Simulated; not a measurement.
A run of the program is set up as follows.

input.yaml

```yaml
crystal:
  lattice:
    - [0.0, 2.4385, 2.4385]
    - [2.4385, 0.0, 2.4385]
    - [2.4385, 2.4385, 0.0]
  atoms:
    - { symbol: "Y", position: [0.0, 0.0, 0.0] }
    - { symbol: "N", position: [0.5, 0.5, 0.5] }
hamiltonian:
  xc: pbe
  pseudopotentials: { kind: paw }
  dispersion: d4
kpoints:
  mp_grid: { grid: [9, 9, 9] }
scf:
  occupations: { method: fermi_dirac, width: 0.05 }
output:
  forces: true
  stress: true
  eigenvalues: true
  write_density: true
  write_potential: true
  elf: true
  volumetric_format: npy
relax:
  f_tol: 0.01
  max_steps: 40
  cell: { stress_tol: 0.05 }
```

Potentials or basis: built-in PAW.

Run with:

```console
$ dft run input.yaml --threads 2 --pin off --max-ram 5632MiB --backend cpu --events-out ev --progress --plain --runs-dir out
```

(1) What does it give for the band gap on the k mesh?

(2) Estimate the space group after relaxing (to 0.05 Å).

## Answers

(1) 0.23 eV, indirect (least direct gap 0.63 eV).

(2) Fm-3m (No. 225).

Caveat: odd divisions of the mesh miss points on the zone boundary, where band edges often lie, so the gap on the mesh can be too wide; the plane-wave basis is chosen anew once the cell has moved, so the energies of steps on either side of that aren't comparable.

Cost: the PBE+D4 cell relaxation behind this (2 atoms in its input) took 2.3 s (wall time) on 2 threads of Arm Neoverse V2, with a peak memory of 0.29 GiB. The host was shared with other jobs. The program was a development build.
